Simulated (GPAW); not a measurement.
The system is AlAs.

```xyz
2
Lattice="0.0000 2.8304 2.8304 2.8304 0.0000 2.8304 2.8304 2.8304 0.0000" Properties=species:S:1:pos:R:3 pbc="T T T"
As    4.2456    4.2456    4.2456
Al    0.0000    0.0000    0.0000
```

Base run:

* Program: GPAW 26.7.0
* Functional: LDA
* Potentials or basis: the program's PAW data sets (release 1.2.1) made for this functional
* Cutoff: 600 eV
* Basis: pw
* k mesh: 8 × 8 × 8
* Occupations: fermi-dirac, width 0.05 eV
* Spin: no spin polarisation

Its results: band gap on the k mesh 1.34 eV, indirect (least direct gap 1.87 eV); pressure -1.0 GPa.

Task: The run is repeated on the same cell with these changes: functional from LDA to revPBE; band points from 80 to 100. What comes out?

Result: Band gap on the k mesh 1.48 eV, indirect (least direct gap 2.16 eV); pressure 4.1 GPa.

Wall-clock times with 2 atoms in the input: LDA band structure, 23 s; revPBE band structure, 27 s. They ran on one thread of Arm Neoverse V2. The times give a sense of scale, and aren't a controlled comparison. The hosts were shared with other jobs.
